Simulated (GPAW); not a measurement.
# HfB2 (P6/mmm) in GPAW: further runs, part 2 of 2

GPAW 26.7.0. Earlier steps stand in the parts before.

### Step 4. Equation of state, r2SCAN

Contents of run.py:

```python
from ase import Atoms
from ase.eos import EquationOfState
from ase.io import Trajectory
from ase.units import GPa
from ase.parallel import parprint
from gpaw import GPAW, PW

atoms = Atoms(['Hf', 'B', 'B'],
              cell=[[3.14, 0.0, 0.0],
                    [-1.57, 2.7193197679, 0.0],
                    [0.0, 0.0, 3.48]],
              scaled_positions=[[0.0, 0.0, 0.0],
                                [0.6666666667, 0.3333333333, 0.5],
                                [0.3333333333, 0.6666666667, 0.5]],
              pbc=True)

traj = Trajectory('eos.traj', 'w')
volumes, energies = [], []
for x in [0.94, 0.96, 0.98, 1.0, 1.02, 1.04, 1.06]:
    a = atoms.copy()
    a.set_cell(atoms.cell * x**(1 / 3), scale_atoms=True)
    calc = GPAW(mode=PW(800),
                xc='MGGA_X_R2SCAN+MGGA_C_R2SCAN',
                kpts={'size': (8, 8, 6), 'gamma': True},
                occupations={'name': 'fermi-dirac', 'width': 0.05},
                nbands=20,
                convergence={'density': 1e-05, 'energy': 1e-05},
                maxiter=150,
                txt=f'eos-{x:.2f}.txt')
    a.calc = calc
    energies.append(a.get_potential_energy(force_consistent=True))
    volumes.append(a.get_volume())
    p = -a.get_stress()[:3].mean() / GPa
    calc.write(f'eos-{x:.2f}.gpw')
    traj.write(a)
    parprint(f'{x:.2f} {volumes[-1]:10.4f} A^3 {energies[-1]:14.6f} eV {p:9.3f} GPa', flush=True)

v0, e0, B = EquationOfState(volumes, energies, eos='birchmurnaghan').fit()
parprint(f'V0 = {v0:.4f} A^3, E0 = {e0:.6f} eV, B0 = {B / GPa:.2f} GPa')
```

Potentials or basis: GPAW PAW data sets (gpaw-data 1.2.1), pw.

Run with:

```bash
> OMP_NUM_THREADS=1 mpirun -n 4 gpaw python run.py
```

Output:

```text
__  _  _
 | _ |_)|_||  |
 |__||  | ||/\| - 26.7.0

Input parameters:
  mode=PW(ecut=800.0),
  convergence={'density': 1e-05, 'energy': 1e-05},
  kpts=MonkhorstPack(size=(8, 8, 6), gamma=True),
  maxiter=150,
  nbands=20,
  occupations=Occupations(name='fermi-dirac', width=0.05),
  xc=XC(name='MGGA_X_R2SCAN+MGGA_C_R2SCAN')

Diagonalizing LCAO Hamiltonian
Converting LCAO to pw mode

         B  B

       Hf

Atoms  # Å, Bohr magnetons
|   | symbol |         x |        y |        z |    initial magnetic moments |
|---|--------|-----------|----------|----------|-----------------------------|
| 0 |     Hf |  0.000000 | 0.000000 | 0.000000 | ( 0.0000,  0.0000,  0.0000) |
| 1 |      B |  1.537950 | 0.887936 | 1.704480 | ( 0.0000,  0.0000,  0.0000) |
| 2 |      B | -0.000000 | 1.775872 | 1.704480 | ( 0.0000,  0.0000,  0.0000) |

Unit cell  # Å
| periodic |         x |        y |        z |  lengths |     angles |
|----------|-----------|----------|----------|----------|------------|
|      yes |  3.075900 | 0.000000 | 0.000000 | 3.075900 |  90.000000 |
|      yes | -1.537950 | 2.663808 | 0.000000 | 3.075900 |  90.000000 |
|      yes |  0.000000 | 0.000000 | 3.408960 | 3.408960 | 120.000000 |

Number of symmetries: 24
Symmetry operations  # r_c * U_cc + t_c -> r_c
|    | kind |            matrix            |
|----|------|------------------------------|
|  0 |  σ   |  1, 1, 0,  0,-1, 0,  0, 0, 1 |
|  1 |  C2  |  1, 1, 0,  0,-1, 0,  0, 0,-1 |
|  2 |  C6  |  1, 1, 0, -1, 0, 0,  0, 0, 1 |
|  3 |  S6  |  1, 1, 0, -1, 0, 0,  0, 0,-1 |
|  4 |  E   |  1, 0, 0,  0, 1, 0,  0, 0, 1 |
|  5 |  σ   |  1, 0, 0,  0, 1, 0,  0, 0,-1 |
|  6 |  σ   |  1, 0, 0, -1,-1, 0,  0, 0, 1 |
|  7 |  C2  |  1, 0, 0, -1,-1, 0,  0, 0,-1 |
|  8 |  σ   |  0, 1, 0,  1, 0, 0,  0, 0, 1 |
|  9 |  C2  |  0, 1, 0,  1, 0, 0,  0, 0,-1 |
| 10 |  C3  |  0, 1, 0, -1,-1, 0,  0, 0, 1 |
| 11 |  S3  |  0, 1, 0, -1,-1, 0,  0, 0,-1 |
| 12 |  C6  |  0,-1, 0,  1, 1, 0,  0, 0, 1 |
| 13 |  S6  |  0,-1, 0,  1, 1, 0,  0, 0,-1 |
| 14 |  σ   |  0,-1, 0, -1, 0, 0,  0, 0, 1 |
| 15 |  C2  |  0,-1, 0, -1, 0, 0,  0, 0,-1 |
| 16 |  σ   | -1, 0, 0,  1, 1, 0,  0, 0, 1 |
| 17 |  C2  | -1, 0, 0,  1, 1, 0,  0, 0,-1 |
| 18 |  C2  | -1, 0, 0,  0,-1, 0,  0, 0, 1 |
| 19 |  i   | -1, 0, 0,  0,-1, 0,  0, 0,-1 |
| 20 |  C3  | -1,-1, 0,  1, 0, 0,  0, 0, 1 |
| 21 |  S3  | -1,-1, 0,  1, 0, 0,  0, 0,-1 |
| 22 |  σ   | -1,-1, 0,  0, 1, 0,  0, 0, 1 |
| 23 |  C2  | -1,-1, 0,  0, 1, 0,  0, 0,-1 |

BZ-sampling:
  Number of BZ points: 384
  Number of IBZ points: 40

  Monkhorst-Pack size: [8, 8, 6]
  Monkhorst-Pack shift: [0.0625, 0.0625, 0.08333333333333333]

K-points  # in reciprocal-cell coordinates
|     |                                coordinates |     weight |
|-----|--------------------------------------------|------------|
|   0 | (  0.00000000,   0.00000000,   0.00000000) | 0.00260417 |
|   1 | (  0.00000000,   0.00000000,   0.16666667) | 0.00520833 |
|   2 | (  0.00000000,   0.00000000,   0.33333333) | 0.00520833 |
|   3 | (  0.00000000,   0.00000000,   0.50000000) | 0.00260417 |
|   4 | (  0.12500000,   0.00000000,   0.00000000) | 0.01562500 |
|   5 | (  0.12500000,   0.00000000,   0.16666667) | 0.03125000 |
|   6 | (  0.12500000,   0.00000000,   0.33333333) | 0.03125000 |
|   7 | (  0.12500000,   0.00000000,   0.50000000) | 0.01562500 |
|   8 | (  0.25000000,  -0.12500000,   0.00000000) | 0.01562500 |
|   9 | (  0.25000000,  -0.12500000,   0.16666667) | 0.03125000 |
| ... |                                            |            |
|  39 | (  0.50000000,   0.50000000,   0.50000000) | 0.00781250 |

Plane wave coefficients: 1450
Cutoff: 800.0 eV

Spin-components: 1 (collinear spins)
Bands:           20
Projectors:      16
Spin-degeneracy: 2
Datatype:        complex128

Parallelization:
  kpt:    4
  domain: 1
  band:   1

Density:
  Valence electrons: 18.0
  Components: 1
  Grid points: [21 21 24]
  Charge: 0.0  # |e|

Potential:
  Grid points: [21 21 24]

species:
  Hf:
    name:    Hafnium
    Z:       72.0
    valence: 12
    core:    60
    charge:  0.0  # [|e|]
    compensation charges:
      type: gauss
      rc: 0.41  # [Å]
      lmax: 2
    cutoffs:
      filter: 2.36  # [Å]
      core: 4.02  # [Å]
    projectors
    | kind |    occ | energy [eV] | rcut [Å] |
    |------|--------|-------------|----------|
    |   5s |  2.000 |     -66.831 |    1.397 |
    |   6s |  2.000 |      -5.097 |    1.397 |
    |   5p |  6.000 |     -35.599 |    1.307 |
    |   6p |  0.000 |      -1.401 |    1.307 |
    |   5d |  2.000 |      -2.699 |    1.334 |
    |    d |        |      24.513 |    1.334 |

    Using partial waves for Hf as LCAO basis

  B:
    name:    Boron
    Z:       5.0
    valence: 3
    core:    2
    charge:  0.0  # [|e|]
    compensation charges:
      type: gauss
      rc: 0.20  # [Å]
      lmax: 2
    cutoffs:
      filter: 1.14  # [Å]
      core: 1.38  # [Å]
    projectors
    | kind |    occ | energy [eV] | rcut [Å] |
    |------|--------|-------------|----------|
    |   2s |  2.000 |      -9.443 |    0.635 |
    |   2p |  1.000 |      -3.606 |    0.635 |
    |    s |        |      17.768 |    0.635 |
    |    p |        |      23.605 |    0.635 |
    |    d |        |       0.000 |    0.635 |

    Using partial waves for B as LCAO basis

Reference energy: -411225.094410  # eV

eigensolver:
  PPCG
  Converge bands: occupied
  niter=2

density mixing:
  MSR1-Mixer
  Pratt-step length: 0.05
  Maximum mixing coefficient: 0.75
  Old densities: 10
  SVD Regularization: 0.005
  Good broyden scale: 1.0
  Trust region scale: 1.0
  Backstep threshold: 4.0
  History deletion threshold: 6.0
  Fourier metric: weight=20.0, sigma=0.015

occupation numbers:
  Fermi-Dirac:
    width: 0.0500  # eV

poisson solver:
  ecut: 6400.0  # eV

xc functional:
  name: MGGA_X_R2SCAN+MGGA_C_R2SCAN with 2 nearest neighbor stencil

convergence criteria:
- Maximum integral of absolute [dens]ity change: 1e-05 electrons / valence electron
- Maximum [total energy] change in last 3 cyles: 1e-05 eV / valence electron
- Maximum integral of absolute [eigenst]ate change: 4e-08 eV^2 / valence electron
maximum number of iterations: 150

SCF iterations
|iter     | |      energy | eigst |  dens |
|---------|-|-------------|-------|-------|
|iter:   1| |  -41.331889 | +0.02 |       |
|iter:   2| |  -38.676083 | -1.71 | -0.99 |
|iter:   3| |  -38.130182 | -1.80 | -1.06 |
|iter:   4| |  -38.139818 | -2.35 | -1.54 |
|iter:   5| |  -38.151670 | -3.38 | -2.08 |
|iter:   6| |  -38.151639 | -5.19 | -2.97 |
|iter:   7| |  -38.151672c| -5.75 | -3.39 |
|iter:   8| |  -38.151673c| -7.05 | -4.07 |
|iter:   9| |  -38.151673c| -8.48c| -4.80 |
|iter:  10| |  -38.151673c| -8.07c| -5.35c|

Converged in 10 steps
Energy contributions relative to reference atoms: (reference = -411225.094410)

Energy contributions:
  Kinetic:          47.511019
  Coulomb:         -41.721890
  Zero:             -0.507140
  External:          0.000000
  Xc:              -43.432614
  Entropy:          -0.002095
  Spinorbit:         0.000000
  ----------------------------
  Free energy:     -38.152721
  Extrapolated:    -38.151673

dipole moment: (-5.537344, -9.590961, -12.273858)  # |e|*Ang

Fermi level: 13.685
Eigenvalues  # (at kpt = [0.000, 0.000, 0.000])
| band index |      eig [eV] | occ [0-2] |
|------------|---------------|-----------|
|          0 |       -49.763 |     2.000 |
|          1 |       -18.225 |     2.000 |
|          2 |       -17.632 |     2.000 |
|          3 |       -17.632 |     2.000 |
|          4 |        -1.493 |     2.000 |
|          5 |        10.260 |     2.000 |
[... 9 lines left out ...]
|         15 |        19.152 |     0.000 |
|         16 |        22.327 |     0.000 |
|        ... |               |           |
|         19 |        36.252 |     0.000 |

No gap
No difference between direct/indirect transitions

Stress tensor  # eV/Ang^3
|         x |         y |         z |
|-----------|-----------|-----------|
| -0.118545 |  0.000000 |  0.000000 |
|  0.000000 | -0.118545 |  0.000000 |
|  0.000000 |  0.000000 | -0.112768 |

# Writing to eos-0.94.gpw (mode='')
```

Results:

```yaml
Equilibrium_volume: "9.93 Å³/atom (rough: see the caveat)"
Bulk_modulus_at_fixed_shape_and_positions: 260 GPa (rough)
```

Energy against volume, from the lowest point:
| volume (Å³/atom) | energy (meV/atom) |
| --- | --- |
| 9.311 | 34.49 |
| 9.509 | 15.34 |
| 9.707 | 4.09 |
| 9.905 | 0.00 |
| 10.103 | 2.41 |
| 10.301 | 10.72 |
| 10.499 | 24.39 |

Caveat: the cell was scaled at fixed shape and fractional positions, which overstates the stiffness of a crystal with free parameters, most of all of layers and chains; the PAW data sets were made with another functional, which shifts forces and pressure a little.

### Step 5. Energy-loss spectrum, LDA+U

Contents of run.py:

```python
import numpy as np
from ase.dft.bandgap import bandgap
from ase.io import read, write
from gpaw import GPAW, PW
from gpaw.response.df import DielectricFunction

atoms = read('HfB2.cif')

calc = GPAW(mode=PW(600),
            xc='LDA',
            kpts={'size': (8, 8, 6), 'gamma': True},
            occupations={'name': 'fermi-dirac', 'width': 0.05},
            setups={'Hf': ':d,2.0'},
            nbands=20,
            convergence={'density': 1e-06},
            maxiter=150,
            txt='gpaw.txt')
atoms.calc = calc
energy = atoms.get_potential_energy()
calc.write('gs.gpw')
write('result.traj', atoms)
print(f'Energy: {energy:.6f} eV')
print('Fermi level:', round(calc.get_fermi_level(), 4), 'eV')
print(f'Gap: {bandgap(calc)[0]:.4f} eV, direct: {bandgap(calc, direct=True)[0]:.4f} eV')

dense = calc.fixed_density(kpts={'size': (12, 12, 10), 'gamma': True},
                           nbands=75, convergence={'bands': 69, 'eigenstates': 1e-7},
                           update_fermi_level=True, txt='dense.txt')
dense.write('dense.gpw', mode='all')

df = DielectricFunction('dense.gpw', frequencies={'type': 'nonlinear', 'domega0': 0.1, 'omega2': 10},
                        eta=0.2, ecut=70, nbands=69, txt='df.txt')
for i, q_c in enumerate([[0.1666666667, 0.1666666667, 0.2], [0.25, 0.25, 0.3]]):
    eels0, eels = df.get_eels_spectrum(xc='RPA', q_c=q_c, filename=f'eels_{i}.csv')
    q = np.linalg.norm(2 * np.pi * np.array(q_c) @ atoms.cell.reciprocal())
    w = df.get_frequencies()
    print(f'|q| = {q:.4f} 1/A: loss peak at {w[eels[w < 45].argmax()]:.3f} eV (below 45 eV)')
```

Contents of HfB2.cif:

```cif
data_HfB2
_cell_length_a 3.14000000
_cell_length_b 3.14000000
_cell_length_c 3.48000000
_cell_angle_alpha 90.00000000
_cell_angle_beta 90.00000000
_cell_angle_gamma 120.00000000
_space_group_name_H-M_alt 'P1'
_space_group_name_Hall 'P 1'
_space_group_IT_number 1
loop_
_space_group_symop_operation_xyz
'x,y,z'
loop_
_atom_site_label
_atom_site_type_symbol
_atom_site_symmetry_multiplicity
_atom_site_Wyckoff_symbol
_atom_site_fract_x
_atom_site_fract_y
_atom_site_fract_z
_atom_site_occupancy
Hf1 Hf 1 a 0.0000000000 0.0000000000 0.0000000000 1
B1 B 1 a 0.6666666667 0.3333333333 0.5000000000 1
B2 B 1 a 0.3333333333 0.6666666667 0.5000000000 1
```

Potentials or basis: the program's PAW data sets (release 1.2.1) made for this functional, pw.

Run with:

```bash
> OMP_NUM_THREADS=1 python run.py
```

gpaw.txt:

```text
__  _  _
 | _ |_)|_||  |
 |__||  | ||/\| - 26.7.0

Input parameters:
  mode=PW(ecut=600.0),
  convergence={'density': 1e-06},
  kpts=MonkhorstPack(size=(8, 8, 6), gamma=True),
  maxiter=150,
  nbands=20,
  occupations=Occupations(name='fermi-dirac', width=0.05),
  setups={'Hf': ':d,2.0'},
  xc=XC(name='LDA')

Diagonalizing LCAO Hamiltonian
Converting LCAO to pw mode

         B  B

       Hf

Atoms  # Å, Bohr magnetons
|   | symbol |         x |        y |        z |    initial magnetic moments |
|---|--------|-----------|----------|----------|-----------------------------|
| 0 |     Hf |  0.000000 | 0.000000 | 0.000000 | ( 0.0000,  0.0000,  0.0000) |
| 1 |      B |  1.570000 | 0.906440 | 1.740000 | ( 0.0000,  0.0000,  0.0000) |
| 2 |      B | -0.000000 | 1.812880 | 1.740000 | ( 0.0000,  0.0000,  0.0000) |

Unit cell  # Å
| periodic |         x |        y |        z |  lengths |     angles |
|----------|-----------|----------|----------|----------|------------|
|      yes |  3.140000 | 0.000000 | 0.000000 | 3.140000 |  90.000000 |
|      yes | -1.570000 | 2.719320 | 0.000000 | 3.140000 |  90.000000 |
|      yes |  0.000000 | 0.000000 | 3.480000 | 3.480000 | 120.000000 |

Number of symmetries: 24
Symmetry operations  # r_c * U_cc + t_c -> r_c
|    | kind |            matrix            |
|----|------|------------------------------|
|  0 |  σ   |  1, 1, 0,  0,-1, 0,  0, 0, 1 |
|  1 |  C2  |  1, 1, 0,  0,-1, 0,  0, 0,-1 |
|  2 |  C6  |  1, 1, 0, -1, 0, 0,  0, 0, 1 |
|  3 |  S6  |  1, 1, 0, -1, 0, 0,  0, 0,-1 |
|  4 |  E   |  1, 0, 0,  0, 1, 0,  0, 0, 1 |
|  5 |  σ   |  1, 0, 0,  0, 1, 0,  0, 0,-1 |
|  6 |  σ   |  1, 0, 0, -1,-1, 0,  0, 0, 1 |
|  7 |  C2  |  1, 0, 0, -1,-1, 0,  0, 0,-1 |
|  8 |  σ   |  0, 1, 0,  1, 0, 0,  0, 0, 1 |
|  9 |  C2  |  0, 1, 0,  1, 0, 0,  0, 0,-1 |
| 10 |  C3  |  0, 1, 0, -1,-1, 0,  0, 0, 1 |
| 11 |  S3  |  0, 1, 0, -1,-1, 0,  0, 0,-1 |
| 12 |  C6  |  0,-1, 0,  1, 1, 0,  0, 0, 1 |
| 13 |  S6  |  0,-1, 0,  1, 1, 0,  0, 0,-1 |
| 14 |  σ   |  0,-1, 0, -1, 0, 0,  0, 0, 1 |
| 15 |  C2  |  0,-1, 0, -1, 0, 0,  0, 0,-1 |
| 16 |  σ   | -1, 0, 0,  1, 1, 0,  0, 0, 1 |
| 17 |  C2  | -1, 0, 0,  1, 1, 0,  0, 0,-1 |
| 18 |  C2  | -1, 0, 0,  0,-1, 0,  0, 0, 1 |
| 19 |  i   | -1, 0, 0,  0,-1, 0,  0, 0,-1 |
| 20 |  C3  | -1,-1, 0,  1, 0, 0,  0, 0, 1 |
| 21 |  S3  | -1,-1, 0,  1, 0, 0,  0, 0,-1 |
| 22 |  σ   | -1,-1, 0,  0, 1, 0,  0, 0, 1 |
| 23 |  C2  | -1,-1, 0,  0, 1, 0,  0, 0,-1 |

BZ-sampling:
  Number of BZ points: 384
  Number of IBZ points: 40

  Monkhorst-Pack size: [8, 8, 6]
  Monkhorst-Pack shift: [0.0625, 0.0625, 0.08333333333333333]

K-points  # in reciprocal-cell coordinates
[... 58 lines left out ...]
    |   5s |  2.000 |     -66.988 |    1.397 |
    |   6s |  2.000 |      -5.250 |    1.397 |
    |   5p |  6.000 |     -35.740 |    1.307 |
    |   6p |  0.000 |      -1.470 |    1.307 |
    |   5d |  2.000 |      -2.880 |    1.334 |
    |    d |        |      24.331 |    1.334 |

    Using partial waves for Hf as LCAO basis

  B:
    name:    Boron
    Z:       5.0
    valence: 3
    core:    2
    charge:  0.0  # [|e|]
    compensation charges:
      type: gauss
      rc: 0.20  # [Å]
      lmax: 2
    cutoffs:
      filter: 1.14  # [Å]
      core: 1.42  # [Å]
    projectors
    | kind |    occ | energy [eV] | rcut [Å] |
    |------|--------|-------------|----------|
    |   2s |  2.000 |      -9.383 |    0.635 |
    |   2p |  1.000 |      -3.714 |    0.635 |
    |    s |        |      17.828 |    0.635 |
    |    p |        |      23.498 |    0.635 |
    |    d |        |       0.000 |    0.635 |

    Using partial waves for B as LCAO basis

Reference energy: -410966.557056  # eV

eigensolver:
  PPCG
  Converge bands: occupied
  niter=2

density mixing:
  MSR1-Mixer
  Pratt-step length: 0.05
  Maximum mixing coefficient: 0.75
  Old densities: 10
  SVD Regularization: 0.005
  Good broyden scale: 1.0
  Trust region scale: 1.0
  Backstep threshold: 4.0
  History deletion threshold: 6.0
  Fourier metric: weight=20.0, sigma=0.015

occupation numbers:
  Fermi-Dirac:
    width: 0.0500  # eV

poisson solver:
  ecut: 4800.0  # eV

xc functional:
  name: None

convergence criteria:
- Maximum integral of absolute [dens]ity change: 1e-06 electrons / valence electron
- Maximum [total energy] change in last 3 cyles: 0.0005 eV / valence electron
- Maximum integral of absolute [eigenst]ate change: 4e-08 eV^2 / valence electron
maximum number of iterations: 150

SCF iterations
|iter     | |      energy | eigst |  dens |
|---------|-|-------------|-------|-------|
|iter:   1| |  -26.248329 | -0.02 |       |
|iter:   2| |  -25.852340 | -2.47 | -0.92 |
|iter:   3| |  -24.592476 | -1.41 | -0.97 |
|iter:   4| |  -24.609696 | -3.11 | -1.75 |
|iter:   5| |  -24.619873 | -3.61 | -2.08 |
|iter:   6| |  -24.620149 | -5.19 | -2.91 |
|iter:   7| |  -24.620155c| -6.95 | -3.92 |
|iter:   8| |  -24.620156c| -7.77c| -4.30 |
|iter:   9| |  -24.620156c| -8.23c| -4.95 |
|iter:  10| |  -24.620156c| -9.04c| -5.85 |
|iter:  11| |  -24.620156c|-10.08c| -6.50c|

Converged in 11 steps
Energy contributions relative to reference atoms: (reference = -410966.557056)

Energy contributions:
  Kinetic:          22.532634
  Coulomb:         -20.177922
  Zero:             -0.425844
  External:          0.000000
  Xc:              -26.547914
  Entropy:          -0.002217
  Spinorbit:         0.000000
  ----------------------------
  Free energy:     -24.621264
  Extrapolated:    -24.620156

dipole moment: (-5.700277, -9.873169, -12.635008)  # |e|*Ang

Fermi level: 12.791
Eigenvalues  # (at kpt = [0.000, 0.000, 0.000])
| band index |      eig [eV] | occ [0-2] |
|------------|---------------|-----------|
|          0 |       -49.498 |     2.000 |
|          1 |       -18.561 |     2.000 |
|          2 |       -18.063 |     2.000 |
|          3 |       -18.063 |     2.000 |
|          4 |        -1.138 |     2.000 |
|          5 |         9.662 |     2.000 |
[... 9 lines left out ...]
|         15 |        17.659 |     0.000 |
|         16 |        20.223 |     0.000 |
|        ... |               |           |
|         19 |        33.701 |     0.000 |

No gap
No difference between direct/indirect transitions
# Writing to gs.gpw (mode='')
```

stdout:

```text
Energy: -24.620156 eV
Fermi level: 12.7906 eV
Gap: 0.0000 eV, direct: 0.0000 eV
|q| = 0.7585 1/A: loss peak at 25.076 eV (below 45 eV)
|q| = 1.1377 1/A: loss peak at 28.168 eV (below 45 eV)
```

Results:

```
Free energy            : -24.6213 eV
Band gap on the k mesh : none (metal or under the smearing width)
```

Caveat: the highest transitions drop out of the frequency grid; response on these states lacks terms of the Hamiltonian; U without spin polarisation on a metal has little footing; the U is typed as a test and isn't derived for this compound. The run has no spin-orbit coupling, so splittings on Hf are missing.

### Step 6. The runs side by side

```tsv
task	level	potentials or basis	U	k mesh	cutoff (eV)	smearing	maxiter	fermi k mesh	mixer	eigensolver	k mesh for the DOS	other keys	mesh quality	gap on the mesh (eV)	pressure (GPa)
Fermi surface	WC	PAW data sets generated in the run's folder for this functional, pw	-	5 × 5 × 4	680	fermi-dirac 0.01 eV	60	8 × 8 × 6	pulay	-	-	several, not listed	coarse	none	-2.7
density of states	BLYP+D3(BJ)	PAW data sets generated in the run's folder for this functional, pw	-	6 × 6 × 5	680	fermi-dirac 0.01 eV	150	-	-	davidson	9 × 9 × 7	-	coarse	none	-5.8
equation of state	r2SCAN	GPAW PAW data sets (gpaw-data 1.2.1), pw	-	8 × 8 × 6	800	fermi-dirac 0.05 eV	150	-	-	-	-	-	not flagged	-	-
energy-loss spectrum	LDA+U	the program's PAW data sets (release 1.2.1) made for this functional, pw	Hf d U = 2 eV	8 × 8 × 6	600	fermi-dirac 0.05 eV	150	-	-	-	-	-	not flagged	none	-
```

Alike in all rows: no spin polarisation; cell as given.

Caveats: some runs use coarse meshes; the cutoff is short for stress and forces, so pressures can be off by a GPa or more (some runs); pairwise dispersion overbinds metals, which lowers pressure and volume (some runs); the cell was scaled at fixed shape and fractional positions, which overstates the stiffness of a crystal with free parameters, most of all of layers and chains (some runs); the PAW data sets were made with another functional, which shifts forces and pressure a little (some runs); the highest transitions drop out of the frequency grid (some runs); response on these states lacks terms of the Hamiltonian (some runs).

Total energies depend on the potentials used, so only differences within one code and one set of settings carry meaning.
